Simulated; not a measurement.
Crystal: FeO.

```
Fe O
1.0
    -1.60210    1.60210    2.08339
     1.60210   -1.60210    2.08339
     1.60210    1.60210   -2.08339
Fe O
1 1
Direct
  0.00000 0.00000 0.00000
  0.50000 0.50000 0.00000
```

The cell comes from a database or a generator and needn't be the stable form of this composition.

Base run:

```yaml
Program: an electronic-structure code
Functional: PBE
Potentials_or_basis: built-in PAW
Cutoff: "420 eV (not typed: the program's choice for these potentials)"
k_mesh: 10 × 10 × 10
Occupations: fermi-dirac, width 0.05 eV
Spin: collinear spin, ferromagnetic start
Starting_moments: "[3.8, 0.0] μB"
Fixed_moment: 3.8 μB
```

Its results: pressure -10.9 GPa; site moments Fe +3.27; O +0.25 μB.

Problem. The run is repeated on the same cell with these changes: fixed moment from 3.8 μB to 6 μB; moments at the start from [3.8, 0.0] to [6.0, 0.0]. What comes out?

Solution. Pressure 39.6 GPa; site moments Fe +4.15; O +0.87 μB.

Caveats: the total moment is fixed, so each spin has its own Fermi level; a cell with one magnetic atom can't hold antiferromagnetic order, which such compounds often take; the thresholds are loose for stress; the pressure on the cell as given is tens of GPa (some runs).

Timing: of two timed runs behind this (PBE single point; inputs of 2 atoms), the shorter needed 3.4 s of wall time and the longer 4.2 s, on 2 threads of Arm Neoverse V1. Launch command: `dft run input.yaml --threads 2 --pin off --max-ram 5632MiB --backend cpu --events-out ev --progress --plain --runs-dir out`. The hosts were shared, and the program was a development build.
